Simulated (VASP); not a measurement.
# Ti2O (P-3m1) in VASP: a series of runs

The runs below take Ti2O through single point, with PBE.

All numbers are computed with VASP 6.6.1; they aren't measurements. Logs are shortened: lines on timing, memory, paths and dates and some standing lists are left out, and cuts for length are marked.

### 1 Starting point

The structure is trigonal, space group P-3m1 (No. 164). Conventional cell: a = 2.919 Å, b = 2.919 Å, c = 4.713 Å, α = 90.00°, β = 90.00°, γ = 120.00°. Ti (site symmetry 3m) is surrounded by 3 O at 2.14 Å. O (site symmetry -3m) has 6 Ti at 2.14 Å as nearest neighbours.

### 2 Single point, PBE

INCAR reads:

```
SYSTEM = Ti2O
ADDGRID = .False.
ALGO = Normal
EDIFF = 1E-6
ENCUT = 800
GGA = PE
ISIF = 2
ISMEAR = 0
LASPH = .True.
LCHARG = .False.
LREAL = .False.
LWAVE = .False.
NELM = 100
PREC = Accurate
SIGMA = 0.05
```

KPOINTS reads:

```
k-points
0
Gamma
  4 4 2
  0 0 0
```

POSCAR reads:

```
Ti2O
1.0
    2.9194000000      0.0000000000      0.0000000000
   -1.4597000000      2.5282745638      0.0000000000
    0.0000000000      0.0000000000      4.7130000000
Ti O
2 1
Direct
    0.3333333333      0.6666666667      0.7212600000
    0.6666666667      0.3333333333      0.2787400000
    0.0000000000      0.0000000000      0.0000000000
```

Potentials or basis: VASP PAW PBE potentials, release 64 (Ti_sv, O_h).

On the command line:

```
$ cat potpaw_PBE.64/Ti_sv/POTCAR potpaw_PBE.64/O_h/POTCAR > POTCAR
$ mpirun -np 1 vasp_std > vasp.out
```

OUTCAR:

```text
SYSTEM = Ti2O
   EDIFF = 1E-6
   ENCUT = 800
   GGA = PE
   ISIF = 2
   ISMEAR = 0
   LASPH = .True.
   LREAL = .False.
   NELM = 100
   PREC = Accurate

 Found      8 irreducible k-points:

 Following reciprocal coordinates:
            Coordinates               Weight
  0.000000  0.000000  0.000000      1.000000
  0.250000  0.000000  0.000000      6.000000
  0.500000  0.000000  0.000000      3.000000
  0.250000  0.250000  0.000000      6.000000
  0.000000  0.000000  0.500000      1.000000
  0.250000  0.000000  0.500000      6.000000
   k-points           NKPTS =      8   k-points in BZ     NKDIM =      8   number of bands    NBANDS=     19
   number of dos      NEDOS =    301   number of ions     NIONS =      3
   total plane-waves  NPLWV =  37632
   dimension x,y,z NGX =    28 NGY =   28 NGZ =   48
   dimension x,y,z NGXF=    56 NGYF=   56 NGZF=   96
   ions per type =               2   1
   NGX,Y,Z   is equivalent  to a cutoff of  15.94, 15.94, 16.93 a.u.
   NGXF,Y,Z  is equivalent  to a cutoff of  31.89, 31.89, 33.86 a.u.
 SYSTEM =  Ti2O
   PREC   = accura    normal or accurate (medium, high low for compatibility)
   ISTART =      0    job   : 0-new  1-cont  2-samecut
   ICHARG =      2    charge: 1-file 2-atom 10-const
   ISPIN  =      1    spin polarized calculation?
   LNONCOLLINEAR =      F non collinear calculations
   LSORBIT =      F    spin-orbit coupling
   LASPH  =      T    aspherical Exc in radial PAW
   ENCUT  =  800.0 eV  58.80 Ry    7.67 a.u.   6.73  6.73 10.87*2*pi/ulx,y,z
   NELM   =    100;   NELMIN=  2; NELMDL= -5     # of ELM steps
   EDIFF  = 0.1E-05   stopping-criterion for ELM
[... 12 lines left out ...]
   EMIN   =  10.00;   EMAX   =-10.00  energy-range for DOS
   EFERMI =   0.00;   METHOD = LEGACY
   ISMEAR =     0;   SIGMA  =   0.05  broadening in eV -4-tet -1-fermi 0-gaus
   EFERMI_NEDOS =   21; number of points for ismear=-14 and -15
   IALGO  =     38    algorithm
[... 12 lines left out ...]
   LRPA    =     F    only Hartree local field effects (RPA)
 non-spin polarized calculation
 Gauss-broadening in eV      SIGMA  =   0.05
  energy-cutoff  :      800.00
  volume of cell :       34.79
 maximum number of plane-waves:      1822
 NGX is ok and might be reduce to    28
   NGX = 13   NGY = 13   NGZ = 21

 number of electron      30.0000002 magnetization

 Free energy of the ion-electron system (eV)
  ---------------------------------------------------
  ext. energy  EPLUGINS =         0.00000000
  ---------------------------------------------------
  free energy    TOTEN  =       -25.96331191 eV

  energy without entropy =      -25.96023846  energy(sigma->0) =      -25.96177519

 E-fermi :  10.2559     XC(G=0): -12.5255

 val. band max:       10.2333609108   @ k =   0.5000   0.0000   0.5000
 cond. band min:      10.7335063638   @ k =   0.0000   0.0000   0.5000
 fundamental gap:      0.5001454530
 Fermi energy:        10.2558602247

 k-point     1 :       0.0000    0.0000    0.0000
  band No.  band energies     occupation
      1     -46.5389      2.00000
      2     -46.3587      2.00000
      3     -23.2502      2.00000
      4     -22.4956      2.00000
      5     -22.4956      2.00000
      6     -22.3706      2.00000
[... 11 lines left out ...]
     18      11.5713      0.00000
     19      11.5713      0.00000

 k-point     2 :       0.2500    0.0000    0.0000
  band No.  band energies     occupation
      1     -46.4749      2.00000
      2     -46.3408      2.00000
      3     -23.0827      2.00000
      4     -22.8099      2.00000
      5     -22.6483      2.00000
      6     -22.5867      2.00000
[... 11 lines left out ...]
     18      12.3179      0.00000
     19      12.4164      0.00000

 k-point     3 :       0.5000    0.0000    0.0000
  band No.  band energies     occupation
      1     -46.3957      2.00000
      2     -46.3375      2.00000
      3     -23.1109      2.00000
      4     -22.9889      2.00000
      5     -22.7178      2.00000
      6     -22.6690      2.00000
[... 11 lines left out ...]
     18      13.6102      0.00000
     19      13.7349      0.00000

 k-point     4 :       0.2500    0.2500    0.0000
  band No.  band energies     occupation
      1     -46.3964      2.00000
      2     -46.3368      2.00000
      3     -23.0012      2.00000
      4     -22.9027      2.00000
      5     -22.8725      2.00000
      6     -22.6326      2.00000
[... 11 lines left out ...]
     18      12.5888      0.00000
     19      12.8674      0.00000

 k-point     5 :       0.0000    0.0000    0.5000
  band No.  band energies     occupation
      1     -46.5061      2.00000
      2     -46.3925      2.00000
      3     -22.9506      2.00000
      4     -22.6925      2.00000
      5     -22.4816      2.00000
      6     -22.4816      2.00000
[... 11 lines left out ...]
     18      12.6029      0.00000
     19      12.6029      0.00000

 k-point     6 :       0.2500    0.0000    0.5000
  band No.  band energies     occupation
      1     -46.4507      2.00000
      2     -46.3655      2.00000
      3     -22.9606      2.00000
      4     -22.9255      2.00000
      5     -22.5790      2.00000
      6     -22.5521      2.00000
[... 11 lines left out ...]
     18      12.3081      0.00000
     19      12.3529      0.00000

 [... further k-points ...]
[... 5 lines left out ...]
  --------------------------------------------------------------------------------------
  -------------------------------------------------------------------------------------
  Total        1.6171202      1.6171202      3.5063564      0.0000000      0.0000000      0.0000000
  in kB       74.4796477     74.4796477    161.4921312      0.0000000      0.0000000      0.0000000
  external PRESSURE =     103.4838089 kB  Pullay stress =       0.0000000 kB

 VOLUME and BASIS-vectors are now :
 -----------------------------------------------------------------------------
  energy-cutoff  :      800.00
  volume of cell :       34.79
      direct lattice vectors                 reciprocal lattice vectors
     2.919400000  0.000000000  0.000000000     0.342536138  0.197763331  0.000000000
    -1.459700000  2.528274564  0.000000000     0.000000000  0.395526662  0.000000000
     0.000000000  0.000000000  4.713000000     0.000000000  0.000000000  0.212179079

 POSITION                                       TOTAL-FORCE (eV/Angst)
 -----------------------------------------------------------------------------------
     -0.00000      1.68552      3.39930         0.000000      0.000000      1.142297
      1.45970      0.84276      1.31370         0.000000     -0.000000     -1.142297
      0.00000      0.00000      0.00000        -0.000000      0.000000     -0.000000
 -----------------------------------------------------------------------------------
    total drift:                                0.000000     -0.000000     -0.000000

  FREE ENERGIE OF THE ION-ELECTRON SYSTEM (eV)
  ---------------------------------------------------
  free  energy   TOTEN  =       -25.9633119104 eV

  energy  without entropy=      -25.9602384645  energy(sigma->0) =      -25.96177519
```

Run time: 7.6 s. Hardware: 1 thread of Intel Xeon Platinum 8559C (Emerald Rapids), shared host; peak memory 0.18 GiB.

These settings aren't checked as converged: the numbers below hold their error.

What came out:

* Free energy: -25.9633 eV
* Largest force: 1.142 eV/Å
* Band gap on the k mesh: none (metal or under the smearing width)

Caveat: the k mesh is coarse (spacing up to 0.67 Å⁻¹), so the values aren't converged; the cutoff is under 1.25 times the usual one of these potentials, so pressure, stress and relaxed cells hold a basis-set (Pulay) error; semilocal functionals often make such compounds metallic where correlation or magnetic order opens a gap, which also shifts bond lengths; forces of over 1 eV/Å show positions far from the minimum, so gaps and moduli don't describe the material at rest.

### 3 Single point, PBE

INCAR is that of step 2.

KPOINTS is that of step 2.

POSCAR reads:

```
Ti2O
1.0
    2.9194000000      0.0000000000      0.0000000000
   -1.4597000000      2.5282745638      0.0000000000
    0.0000000000      0.0000000000      4.7130000000
Ti O
2 1
Direct
    0.3122740000      0.6520910000      0.7058380000
    0.6844540000      0.3305170000      0.2873400000
   -0.0178690000     -0.0046390000      0.0063140000
```

Potentials or basis: VASP PAW PBE potentials, release 64 (Ti_sv, O_h).

On the command line:

```
$ cat potpaw_PBE.64/Ti_sv/POTCAR potpaw_PBE.64/O_h/POTCAR > POTCAR
$ mpirun -np 1 vasp_std > vasp.out
```

Run time: 16 s. Hardware: 1 thread of Intel Xeon Platinum 8559C (Emerald Rapids), shared host; peak memory 0.19 GiB.

The run converged, but some of its settings lie outside the range that counts as converged, so its numbers aren't taken as properties of the crystal.

Results:

* Free energy: -25.7036 eV
* Largest force: 3.199 eV/Å
* Band gap on the k mesh: none (metal or under the smearing width)

Caveat: the k mesh is coarse (spacing up to 0.67 Å⁻¹), so the values aren't converged; the cutoff is under 1.25 times the usual one of these potentials, so pressure, stress and relaxed cells hold a basis-set (Pulay) error; semilocal functionals often make such compounds metallic where correlation or magnetic order opens a gap, which also shifts bond lengths.

### 4 Single point, PBE

Changes to INCAR since step 3:

```diff
@@ -4,3 +4,3 @@
 EDIFF = 1E-6
-ENCUT = 800
+ENCUT = 900
 GGA = PE
```

KPOINTS is that of step 3.

POSCAR reads:

```
Ti2O
1.0
    2.9194000000      0.0000000000      0.0000000000
   -1.4597000000      2.5282745638      0.0000000000
    0.0000000000      0.0000000000      4.7130000000
Ti O
2 1
Direct
    0.3333333333      0.6666666667      0.7212600000
    0.6666666667      0.3333333333      0.2787400000
    0.0000000000      0.0000000000      0.0000000000
```

On the command line:

```
$ cat potpaw_PBE.64/Ti_sv/POTCAR potpaw_PBE.64/O_h/POTCAR > POTCAR
$ mpirun -np 1 vasp_std > vasp.out
```

Run time: 8.9 s. Hardware: 1 thread of Intel Xeon Platinum 8559C (Emerald Rapids), shared host; peak memory 0.2 GiB.

The run converged, but some of its settings lie outside the range that counts as converged, so its numbers aren't taken as properties of the crystal.

Results:

```
Free energy            : -25.9651 eV
Pressure               : 11.7 GPa
Largest force          : 1.140 eV/Å
Band gap on the k mesh : none (metal or under the smearing width)
```

Caveat: the k mesh is coarse (spacing up to 0.67 Å⁻¹), so the values aren't converged; the cutoff is under 1.25 times the usual one of these potentials, so pressure, stress and relaxed cells hold a basis-set (Pulay) error; semilocal functionals often make such compounds metallic where correlation or magnetic order opens a gap, which also shifts bond lengths; forces of over 1 eV/Å show positions far from the minimum, so gaps and moduli don't describe the material at rest.

### 5 Single point, PBE

INCAR is that of step 4.

KPOINTS is that of step 4.

POSCAR reads:

```
Ti2O
1.0
    2.9194000000      0.0000000000      0.0000000000
   -1.4597000000      2.5282745638      0.0000000000
    0.0000000000      0.0000000000      4.7130000000
Ti O
2 1
Direct
    0.3122740000      0.6520910000      0.7058380000
    0.6844540000      0.3305170000      0.2873400000
   -0.0178690000     -0.0046390000      0.0063140000
```

On the command line:

```
$ cat potpaw_PBE.64/Ti_sv/POTCAR potpaw_PBE.64/O_h/POTCAR > POTCAR
$ mpirun -np 1 vasp_std > vasp.out
```

It took 19 s on 1 thread of Intel Xeon Platinum 8559C (Emerald Rapids), shared host; peak memory 0.2 GiB.

These settings aren't checked as converged: the numbers below hold their error.

Results:

```yaml
Free_energy: -25.7055 eV
Pressure: 13.3 GPa
Largest_force: 3.199 eV/Å
Band_gap_on_the_k_mesh: none (metal or under the smearing width)
```

Caveat: the k mesh is coarse (spacing up to 0.67 Å⁻¹), so the values aren't converged; the cutoff is under 1.25 times the usual one of these potentials, so pressure, stress and relaxed cells hold a basis-set (Pulay) error; semilocal functionals often make such compounds metallic where correlation or magnetic order opens a gap, which also shifts bond lengths.

### 6 Single point, PBE

Changes to INCAR since step 5:

```diff
@@ -4,3 +4,3 @@
 EDIFF = 1E-6
-ENCUT = 900
+ENCUT = 1100
 GGA = PE
```

KPOINTS is that of step 5.

POSCAR reads:

```
Ti2O
1.0
    2.9194000000      0.0000000000      0.0000000000
   -1.4597000000      2.5282745638      0.0000000000
    0.0000000000      0.0000000000      4.7130000000
Ti O
2 1
Direct
    0.3333333333      0.6666666667      0.7212600000
    0.6666666667      0.3333333333      0.2787400000
    0.0000000000      0.0000000000      0.0000000000
```

Potentials or basis: VASP PAW PBE potentials, release 64 (Ti_sv, O_h).

On the command line:

```
$ cat potpaw_PBE.64/Ti_sv/POTCAR potpaw_PBE.64/O_h/POTCAR > POTCAR
$ mpirun -np 1 vasp_std > vasp.out
```

Wall time 11 s (1 thread of Intel Xeon Platinum 8559C (Emerald Rapids), shared host); peak memory 0.22 GiB.

The run converged, but some of its settings lie outside the range that counts as converged, so its numbers aren't taken as properties of the crystal.

Results:

```
Free energy            : -25.9656 eV
Pressure               : 12.0 GPa
Largest force          : 1.140 eV/Å
Band gap on the k mesh : none (metal or under the smearing width)
```

Caveat: the k mesh is coarse (spacing up to 0.67 Å⁻¹), so the values aren't converged; semilocal functionals often make such compounds metallic where correlation or magnetic order opens a gap, which also shifts bond lengths; forces of over 1 eV/Å show positions far from the minimum, so gaps and moduli don't describe the material at rest.

### 7 For comparison

An earlier run on the cell as given: functional PBE; potentials or basis VASP PAW PBE potentials, release 64 (Ti_sv, O); cutoff 520 eV; k mesh 10 × 10 × 6; occupations fermi-dirac, width 0.05 eV; no spin polarisation.

- Pressure: 12.1 GPa
- Largest force: 1.061 eV/Å
- Band gap on the k mesh: none (metal or under the smearing width)
